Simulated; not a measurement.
A plane-wave DFT run (scalar-relativistic PAW potentials unless the input names others): input and command.

```yaml
crystal:
  lattice:
    - [6.889, 0.0, 0.0]
    - [0.0, 3.772, 0.0]
    - [0.0, 0.0, 5.223]
  atoms:
    - { symbol: Hf, position: [0.1759249605, 0.25, 0.1262389938] }
    - { symbol: Hf, position: [0.3240750395, 0.75, 0.6262389938] }
    - { symbol: Hf, position: [0.6759249605, 0.25, 0.3737610062] }
    - { symbol: Hf, position: [0.8240750395, 0.75, 0.8737610062] }
    - { symbol: Si, position: [0.0429972748, 0.25, 0.6401590575] }
    - { symbol: Si, position: [0.4570027252, 0.75, 0.1401590575] }
    - { symbol: Si, position: [0.5429972748, 0.25, 0.8598409425] }
    - { symbol: Si, position: [0.9570027252, 0.75, 0.3598409425] }
basis:
  ecutwfc: 420
  precision: f64
kpoints:
  mp_grid: { grid: [6, 10, 8] }
hamiltonian:
  xc: pbe
scf:
  occupations: { method: gaussian, width: 0.1 }
  eigensolver: { kind: davidson }
output:
  forces: true
  eigenvalues: true
  stress: true
```

```bash
dft run input.yaml --threads 2 --pin off --max-ram 5120MiB --backend cpu --events-out ev --progress --plain --runs-dir out
```

Abridged log:
```
Basis set: ecut = 420 eV, 2667 PW (Γ), exchange–correlation on 96×54×72 points (8 copies of the dense FFT grid, shifted against one another)
Bands: 72, of which v1, the nominal top of the filled ones, is band 60 counted from 1 (59 counted from 0)
Symmetry: 8 space group operations
k-points: 120 of 480
SCF iter   1: F=—  HF=-65435.185573 eV  |F-HF|=—  |Δ(HF+E_count)|=         —  Δρ=2.81e-3  dr2=1.50e-2  ethr=1.77e-3  ⟨swp⟩=5.9  Hψ=33741  notcnv=0
SCF iter   2: F=—  HF=-65435.185667 eV  |F-HF|=—  |Δ(HF+E_count)|=   9.39e-5  Δρ=1.76e-3  dr2=6.31e-3  ethr=1.25e-5  ⟨swp⟩=3.0  Hψ=19081  notcnv=0
SCF iter   3: F=—  HF=-65435.184921 eV  |F-HF|=—  |Δ(HF+E_count)|=   7.47e-4  Δρ=2.77e-4  dr2=7.26e-5  ethr=5.27e-8  ⟨swp⟩=4.9  Hψ=46450  notcnv=0
SCF iter   4: F=—  HF=-65435.184797 eV  |F-HF|=—  |Δ(HF+E_count)|=   1.24e-4  Δρ=2.24e-4  dr2=7.34e-5  ethr=5.27e-8  ⟨swp⟩=4.0  Hψ=24882  notcnv=0
SCF iter   5: F=—  HF=-65435.184632 eV  |F-HF|=—  |Δ(HF+E_count)|=   1.65e-4  Δρ=6.60e-5  dr2=1.02e-5  ethr=5.27e-8  ⟨swp⟩=4.0  Hψ=18416  notcnv=0
SCF iter   6: F=—  HF=-65435.184629 eV  |F-HF|=—  |Δ(HF+E_count)|=   3.17e-6  Δρ=1.77e-5  dr2=4.70e-7  ethr=8.48e-9  ⟨swp⟩=3.2  Hψ=21189  notcnv=0
SCF iter   7: F=—  HF=-65435.184629 eV  |F-HF|=—  |Δ(HF+E_count)|=   2.05e-7  Δρ=5.23e-6  dr2=6.53e-8  ethr=3.92e-10  ⟨swp⟩=3.8  Hψ=19881  notcnv=0
SCF iter   8: F=-65435.184629 eV  HF=-65435.184629 eV  |F-HF|=2.58e-9  |Δ(HF+E_count)|=   4.68e-8  Δρ=1.49e-6  dr2=3.58e-9  ethr=5.44e-11  ⟨swp⟩=4.0  Hψ=22621  notcnv=0
SCF 1 converged in 8 iterations: F = -65435.184629 eV  dr2 = 3.58e-9
  Residual-converged pass: ⟨swp⟩=3.0  Hψ=16401  notcnv=0  max |occ|·‖R‖ = 6.6e-6 eV (tolerance 6.7e-6 eV) dr2=3.60e-9  dr2_onsite=2.75e-9  max |Δocc| = 3.9e-9
SCF converged after 8 iterations
Free energy (F): -65435.184629 eV
Harris-Foulkes:  -65435.184629 eV  (|F-HF|=2.58e-9)
Internal energy: -65435.175799 eV  (E = F + TS)
E sigma→0 (E₀):  -65435.180214 eV
Entropy (-TS):   -0.008830 eV (-1.104 meV/atom)
Fermi energy:    17.698214 eV
--- Forces (eV/Å), atoms counted from 1 ---
  atom   1  Hf    -0.00208112     0.00000000    -0.00229658
  atom   2  Hf     0.00208112     0.00000000    -0.00229658
  atom   3  Hf    -0.00208112     0.00000000     0.00229658
  atom   4  Hf     0.00208112     0.00000000     0.00229658
  atom   5  Si     0.00117075     0.00000000    -0.00373881
  atom   6  Si    -0.00117075     0.00000000    -0.00373881
  atom   7  Si     0.00117075     0.00000000     0.00373881
  atom   8  Si    -0.00117075     0.00000000     0.00373881
--- Stress (GPa, compression-positive) ---
        1.404887       0.000000       0.000000
        0.000000       2.026043       0.000000
        0.000000       0.000000       2.111803
  P = ⅓ Tr σ = 1.8476 GPa (18.476 kbar)
```

Apart from outputs, empty bands and the relaxation, which only the reference makes, the input differs from a reference run on usual settings in scf.eigensolver.kind: not typed → "davidson"; basis.precision: not typed → "f64". The reference, at the same geometry, ended its own course with pressure 1.85 GPa, largest force 0.004 eV/Å, no gap on the mesh. This run converged in 8 SCF iterations with an energy at zero smearing within 0.01 meV/atom of the reference's, pressure 1.85 GPa, largest force 0.004 eV/Å, no gap on the mesh.

It took 41 s on 2 threads of Intel(R) Xeon(R) Platinum 8488C (Sapphire Rapids), with other jobs on the host, peak memory 0.95 GiB.